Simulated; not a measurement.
# EuO (Fm-3m): further runs

One crystal, EuO, is run at these levels: LDA, PBEsol, HSE06; tasks: band structure.

Program: an electronic-structure code. These are calculated values, not measurements. Logs are shortened: lines on timing, memory, paths and dates and some standing lists are left out, and cuts for length are marked.

## Step 1: Starting point

The structure is cubic, space group Fm-3m (No. 225). The conventional cell has a = 5.144 Å, b = 5.144 Å, c = 5.144 Å, α = 90.00°, β = 90.00°, γ = 90.00°. Eu (site symmetry m-3m) has 6 O at 2.57 Å as nearest neighbours. Around O (site symmetry m-3m) lie 6 Eu at 2.57 Å.

## Step 2: Band structure, LDA, non-collinear spin, ferromagnetic start, spin-orbit coupling

The input, input.yaml:

```yaml
crystal:
  lattice:
    - [0.0, 2.57195, 2.57195]
    - [2.57195, 0.0, 2.57195]
    - [2.57195, 2.57195, 0.0]
  atoms:
    - { symbol: Eu, position: [0.0, 0.0, 0.0], spin: 7.0, spin_axis: [7.0, 0.0, 0.0] }
    - { symbol: O, position: [0.5, 0.5, 0.5] }
hamiltonian:
  xc: lda
  pseudopotentials: { kind: paw_fr }
magnetization:
  noncollinear: true
  spin_orbit: true
kpoints:
  mp_grid: { grid: [7, 7, 7] }
  band_path:
    path:
      - [[0.0, 0.0, 0.0], [0.5, 0.0, 0.5], [0.5, 0.25, 0.75], [0.375, 0.375, 0.75], [0.0, 0.0, 0.0], [0.5, 0.5, 0.5], [0.625, 0.25, 0.625], [0.5, 0.25, 0.75], [0.5, 0.5, 0.5], [0.375, 0.375, 0.75]]
      - [[0.625, 0.25, 0.625], [0.5, 0.0, 0.5]]
    npoints: 14
scf:
  occupations: { method: fermi_dirac, width: 0.05 }
  n_extra_bands: 6
output:
  forces: true
  stress: true
  eigenvalues: true
  fatbands: true
```

Potentials or basis: built-in PAW.

Command:

```console
dft run input.yaml --threads 2 --pin off --max-ram 5632MiB --backend cpu --events-out ev --progress --plain --runs-dir out
```

Output:

```text
[... 1 line left out ...]
Warning: RAYON_NUM_THREADS=2 ignored (pool sized by the plan → 2); use --threads N
Eu: projections on atomic orbitals take those of the free atom [Kr 4d10] 4f7 5s2 5p6 5d0 6s2, of charge +0.00 (hamiltonian.pseudopotentials.projection_atoms); the dataset's partial waves leave at most 9.9e-4 of an orbital's norm unspanned inside its sphere
scf.n_extra_bands = 6 over 23 filled bands (N_el = 23.0): the run solves 29 bands
Engine: dft, aarch64-unknown-linux-gnu
Pseudopotentials: kind: paw_fr
Pseudopotential: Eu, paw_fr, valence charge 17, recommended cutoff 420 eV (normal), Eu.paw#standard-fr
Pseudopotential: O, paw_fr, valence charge 6, recommended cutoff 420 eV (normal), O.paw#standard-fr
Functional definition: SPW92
  exchange = slater_x
  correlation = pw_c
Crystal: 2 atoms, lattice volume = 34.027 Å³
Basis set: ecut = 420 eV, 645 PW (Γ)
Bands: 29, of which v1, the nominal top of the filled ones, is band 23 counted from 1 (22 counted from 0)
Symmetry: 8 space group operations + 8 with time reversal
Magnetic group: BNS 139.537 (UNI 1197), of the structure as read, at distance tolerance 3.2e-5 Å
k-points: 40 of 343 (time reversal used)
Projection manifold: j_resolved (fully-relativistic pseudo-atomic orbitals)
Non-local potential: Eu, projectors of the file, l = 0: 3, l = 1: 4, l = 2: 4, l = 3: 6
Non-local potential: O, projectors of the file, l = 0: 2, l = 1: 4, l = 2: 2
PAW form: soft (Blöchl's): semilocal exchange-correlation on the pseudo side does not see the compensation charge
PAW frozen core: Eu, regenerated for the run's functional, and the local potential with it (the file was generated under x = pbe(κ = 0.804, μ = 0.2195149727645171), c = pbe(β = 0.06672455060314922))
PAW frozen core: O, regenerated for the run's functional, and the local potential with it (the file was generated under x = pbe(κ = 0.804, μ = 0.2195149727645171), c = pbe(β = 0.06672455060314922))
PAW one-centre angular grid: Eu, 590 points (default); XC on 64 Gauss nodes
PAW one-centre angular grid: O, 110 points (default); XC on 64 Gauss nodes
Initial density: superposition of atomic densities (chi_scale 0.1, normalization cell)
Starting moments: Σ|m| = 7 μB on 1 of 2 sites
Initial wavefunctions: pseudopotential atomic-orbital guess
Functional: x = slater, c = lda
SCF iter   1: F=—  HF=-9132.275727 eV  |F-HF|=—  |Δ(HF+E_count)|=         —  Δρ=5.72e-1  dr2=5.52e0  dr2_m=2.55e1  ethr=3.10e-3  |M|=6.89e0 ∫|m|=7.06e0 μB  |m|>n=0.0e0 m-floor=0.0e0 τ_xc=0.0e0  β_m=1.00  ⟨swp⟩=4.9  Hψ=5333  notcnv=0
preconditioner: auto → Kerker (q_TF=auto, 2.556 Å⁻¹)  [metal: Δε(μ)=0.039 eV  Ē_g=11.183 eV  σ=0.050 eV  W_gap=0.19  n_scr=14 (ndim 8)  ℏωp=29.2 eV  f_vac=0.000  D(μ)=0.68/eV (n_scr^D=0)]
spin=Noncollinear: Kerker preconditioning applied to the charge; magnetization (m_x, m_y, m_z) channels mix plain (no charge-response kernel on spin).
SCF iter   2: F=—  HF=-9125.636935 eV  |F-HF|=—  |Δ(HF+E_count)|=    6.64e0  Δρ=5.75e-2  dr2=1.32e0  dr2_m=2.58e-1  ethr=3.10e-3  |M|=6.87e0 ∫|m|=7.02e0 μB  |m|>n=3.5e-3 m-floor=0.0e0 τ_xc=8.3e-20  β_m=1.00  ⟨swp⟩=4.7  Hψ=3798  notcnv=0  defer=42
SCF iter   3: F=—  HF=-9127.674247 eV  |F-HF|=—  |Δ(HF+E_count)|=    2.04e0  Δρ=3.00e-2  dr2=2.10e-1  dr2_m=4.01e-3  ethr=3.10e-3  |M|=6.84e0 ∫|m|=7.00e0 μB  |m|>n=2.8e-3 m-floor=0.0e0 τ_xc=1.1e-19  β_m=0.30  ⟨swp⟩=5.1  Hψ=2522  notcnv=0  defer=42
SCF iter   4: F=—  HF=-9130.709064 eV  |F-HF|=—  |Δ(HF+E_count)|=    3.03e0  Δρ=1.94e-2  dr2=1.01e-1  dr2_m=5.75e-3  ethr=9.13e-4  |M|=6.88e0 ∫|m|=7.04e0 μB  |m|>n=8.3e-4 m-floor=0.0e0 τ_xc=1.3e-19  β_m=1.00  ⟨swp⟩=4.1  Hψ=2708  notcnv=0  defer=38
SCF iter   5: F=—  HF=-9132.243790 eV  |F-HF|=—  |Δ(HF+E_count)|=    1.53e0  Δρ=5.01e-2  dr2=5.75e-1  dr2_m=1.96e-1  ethr=4.39e-4  |M|=6.64e0 ∫|m|=6.80e0 μB  |m|>n=6.4e-5 m-floor=0.0e0 τ_xc=1.4e-19  β_m=0.30  ⟨swp⟩=7.0  Hψ=3455  notcnv=0  defer=33
SCF iter   6: F=—  HF=-9132.680175 eV  |F-HF|=—  |Δ(HF+E_count)|=   4.36e-1  Δρ=8.30e-3  dr2=1.89e-2  dr2_m=4.18e-3  ethr=4.39e-4  |M|=6.87e0 ∫|m|=7.03e0 μB  |m|>n=0.0e0 m-floor=0.0e0 τ_xc=1.4e-19  β_m=1.00  ⟨swp⟩=5.7  Hψ=2942  notcnv=0  defer=29
SCF iter   7: F=—  HF=-9132.913839 eV  |F-HF|=—  |Δ(HF+E_count)|=   2.34e-1  Δρ=5.65e-3  dr2=4.13e-3  dr2_m=2.49e-3  ethr=8.22e-5  |M|=6.85e0 ∫|m|=7.01e0 μB  |m|>n=0.0e0 m-floor=0.0e0 τ_xc=1.5e-19  β_m=0.30  ⟨swp⟩=5.0  Hψ=2866  notcnv=0  defer=22
SCF iter   8: F=—  HF=-9133.027817 eV  |F-HF|=—  |Δ(HF+E_count)|=   1.14e-1  Δρ=2.58e-3  dr2=1.23e-4  dr2_m=5.17e-4  ethr=1.80e-5  |M|=6.86e0 ∫|m|=7.01e0 μB  |m|>n=0.0e0 m-floor=0.0e0 τ_xc=1.4e-19  β_m=1.00  ⟨swp⟩=2.4  Hψ=2291  notcnv=0  defer=26
SCF iter   9: F=—  HF=-9133.087641 eV  |F-HF|=—  |Δ(HF+E_count)|=   5.98e-2  Δρ=6.13e-4  dr2=4.88e-5  dr2_m=2.95e-5  ethr=5.37e-7  |M|=6.86e0 ∫|m|=7.02e0 μB  |m|>n=0.0e0 m-floor=0.0e0 τ_xc=1.4e-19  β_m=1.00  ⟨swp⟩=3.2  Hψ=3093  notcnv=0  defer=26
SCF iter  10: F=—  HF=-9133.114885 eV  |F-HF|=—  |Δ(HF+E_count)|=   2.72e-2  Δρ=4.88e-4  dr2=9.40e-6  dr2_m=1.88e-5  ethr=2.12e-7  |M|=6.86e0 ∫|m|=7.02e0 μB  |m|>n=0.0e0 m-floor=0.0e0 τ_xc=1.4e-19  β_m=0.30  ⟨swp⟩=3.2  Hψ=3012  notcnv=0  defer=28
Mixer restart at iter 10: flushing history
spin-set hold released at iteration 10 (settled: charge residual and site-moment steps within their bounds): the magnetisation degrees of freedom join the quasi-Newton model from the next iteration; the mixer history was flushed
SCF iter  11: F=—  HF=-9133.128015 eV  |F-HF|=—  |Δ(HF+E_count)|=   1.31e-2  Δρ=4.96e-4  dr2=5.86e-5  dr2_m=1.95e-5  ethr=4.09e-8  |M|=6.87e0 ∫|m|=7.02e0 μB  |m|>n=0.0e0 m-floor=0.0e0 τ_xc=1.4e-19  β_m=0.65  ⟨swp⟩=3.1  Hψ=2875  notcnv=0  defer=28
SCF iter  12: F=—  HF=-9133.141662 eV  |F-HF|=—  |Δ(HF+E_count)|=   1.36e-2  Δρ=3.09e-3  dr2=2.06e-3  dr2_m=7.45e-4  ethr=4.09e-8  |M|=6.86e0 ∫|m|=7.01e0 μB  |m|>n=0.0e0 m-floor=0.0e0 τ_xc=1.4e-19  β_m=0.43  ⟨swp⟩=4.0  Hψ=3649  notcnv=0  defer=29
SCF iter  13: F=—  HF=-9133.141304 eV  |F-HF|=—  |Δ(HF+E_count)|=   3.57e-4  Δρ=8.48e-4  dr2=4.06e-5  dr2_m=5.63e-5  ethr=4.09e-8  |M|=6.86e0 ∫|m|=7.02e0 μB  |m|>n=0.0e0 m-floor=0.0e0 τ_xc=1.4e-19  β_m=0.72  ⟨swp⟩=3.1  Hψ=2739  notcnv=0  defer=29
SCF iter  14: F=—  HF=-9133.141313 eV  |F-HF|=—  |Δ(HF+E_count)|=   9.03e-6  Δρ=4.45e-4  dr2=2.51e-5  dr2_m=1.55e-5  ethr=4.09e-8  |M|=6.87e0 ∫|m|=7.02e0 μB  |m|>n=0.0e0 m-floor=0.0e0 τ_xc=1.3e-19  β_m=0.86  ⟨swp⟩=2.2  Hψ=2033  notcnv=0  defer=29
SCF iter  15: F=—  HF=-9133.141311 eV  |F-HF|=—  |Δ(HF+E_count)|=   2.23e-6  Δρ=2.47e-5  dr2=1.45e-7  dr2_m=2.49e-8  ethr=4.09e-8  |M|=6.87e0 ∫|m|=7.02e0 μB  |m|>n=0.0e0 m-floor=0.0e0 τ_xc=1.3e-19  β_m=0.78  ⟨swp⟩=2.0  Hψ=1871  notcnv=0  defer=29
SCF iter  16: F=-9133.141311 eV  HF=-9133.141311 eV  |F-HF|=1.58e-8  |Δ(HF+E_count)|=   1.22e-8  Δρ=1.15e-5  dr2=3.00e-8  dr2_m=1.06e-8  ethr=4.35e-10  |M|=6.87e0 ∫|m|=7.02e0 μB  |m|>n=0.0e0 m-floor=0.0e0 τ_xc=1.3e-19  ⟨swp⟩=15.3  Hψ=8292  notcnv=0
SCF 1 converged in 16 iterations: F = -9133.141311 eV  dr2 = 3.00e-8
NSCF: frozen V_eff on 142 k-points
SCF converged after 16 iterations
Magnetization: |M| = 6.8663 μB,  M = (+6.8663, -0.0000, +0.0000) μB
Absolute magnetization: 7.0229 μB (∫|m|, with the PAW one-centre terms)
  site 0: m = (+6.5251, +0.0000, -0.0000) μB, |m| = 6.5251 μB  (R = 1.06 Å)
  site 1: m = (-0.0601, -0.0000, -0.0000) μB, |m| = 0.0601 μB  (R = 1.06 Å)
Free energy (F): -9133.141311 eV
Harris-Foulkes:  -9133.141311 eV  (|F-HF|=1.58e-8)
Internal energy: -9133.127381 eV  (E = F + TS)
E sigma→0 (E₀):  -9133.134346 eV
Entropy (-TS):   -0.013930 eV (-6.965 meV/atom)
Fermi energy:    13.738701 eV
--- Per-component energies (eV) ---
  E_band       = 52.343979
  E_kinetic    = 529.369199
  E_local      = -1954.543279  (includes V_loc(G=0)·N_el)
  E_nonlocal   = 521.915386
  E_hartree    = 756.603764
  E_xc         = -250.854711
  E_vxc        = -299.184632  (∫ρ·V_xc dr)
  E_paw        = -6340.057854  (= ΣΔE_a)
  E_vpaw       = -258.413719  (= ΣTr[D̂ρ^β])
  E_aug_tail   = 0.002455  (compensation charges beyond the density's cutoff)
  E_ewald      = -2396.794917
  E_core_change = 1.232577  (= ΣΔE_core)
  E_smearing   = -0.013930  (= −TS)
  E_closure    = -0.000000  (closes the sum)
  Σ components = -9133.141311   (vs F -9133.141311, Δ=0.00e0)
--- Forces (eV/Å), atoms counted from 1 ---
  atom   1  Eu     0.00000000     0.00000000     0.00000000
  atom   2  O      0.00000000     0.00000000    -0.00000000
  max |Σ_I F_I| component: 2.17e-19 eV/Å
--- Stress (GPa, compression-positive) ---
      -13.223081       0.000000       0.000000
        0.000000     -13.432998       0.000000
        0.000000       0.000000     -13.432998
  P = ⅓ Tr σ = -13.3630 GPa (-133.630 kbar)
--- Band table (eV; the first three rows and the last of 40) ---
[... 4 lines left out ...]
```

Wall time 28 s (2 threads of Arm Neoverse V1, shared host); peak memory 0.47 GiB.

What came out:

* Free energy: -9133.1413 eV
* Pressure: -13.4 GPa
* Band gap on the k mesh: none (metal or under the smearing width)
* Net moment: 6.87 μB per cell
* Absolute moment: 7.02 μB per cell

Stress tensor (GPa, compression positive):
```
-13.22   0.00   0.00
  0.00 -13.43   0.00
  0.00   0.00 -13.43
```

Levels at the corners of the path, in eV from the Fermi level:
```csv
point,band 19,band 20,band 21,band 22,band 23,band 24,band 25,band 26,band 27,band 28
Γ,-0.41,-0.36,-0.28,-0.08,-0.04,0.11,0.30,1.48,1.51,1.58
X,-0.61,-0.56,-0.55,-0.31,-0.27,-0.11,-0.10,3.30,3.53,3.80
W,-0.58,-0.53,-0.37,-0.27,-0.22,1.81,1.84,1.99,2.01,3.60
K,-0.60,-0.51,-0.33,-0.27,-0.21,0.67,0.89,3.24,3.65,3.67
Γ,-0.41,-0.36,-0.28,-0.08,-0.04,0.11,0.30,1.48,1.51,1.58
L,-0.62,-0.41,-0.37,-0.26,-0.20,2.19,2.78,3.21,3.59,3.67
U,-0.60,-0.51,-0.33,-0.27,-0.21,0.67,0.89,3.24,3.65,3.67
W,-0.58,-0.53,-0.37,-0.27,-0.22,1.81,1.84,1.99,2.01,3.60
L,-0.62,-0.41,-0.37,-0.26,-0.20,2.19,2.78,3.21,3.59,3.67
K,-0.60,-0.51,-0.33,-0.27,-0.21,0.67,0.89,3.24,3.65,3.67
U,-0.60,-0.51,-0.33,-0.27,-0.21,0.67,0.89,3.24,3.65,3.67
X,-0.61,-0.56,-0.55,-0.31,-0.27,-0.11,-0.10,3.30,3.53,3.80
```

Moments on the atoms (μB; x, y, z):
```
Eu  6.33 0.00 0.00
O   0.05 0.00 0.00
```

Caveat: the pressure holds a Pulay correction of +0.6 GPa for the finite cutoff; a cell with one magnetic atom can't hold antiferromagnetic order, which such compounds often take; without U or exact exchange the f levels are misplaced, which can close gaps and shift moments and volumes; the PAW data sets come from PBE, with cores solved anew for the run's functional, which leaves a small shift of forces and pressure; the thresholds are loose for stress. The state reached can hang on the start; a lower one may exist.

(Continued in part 2 of 2.)
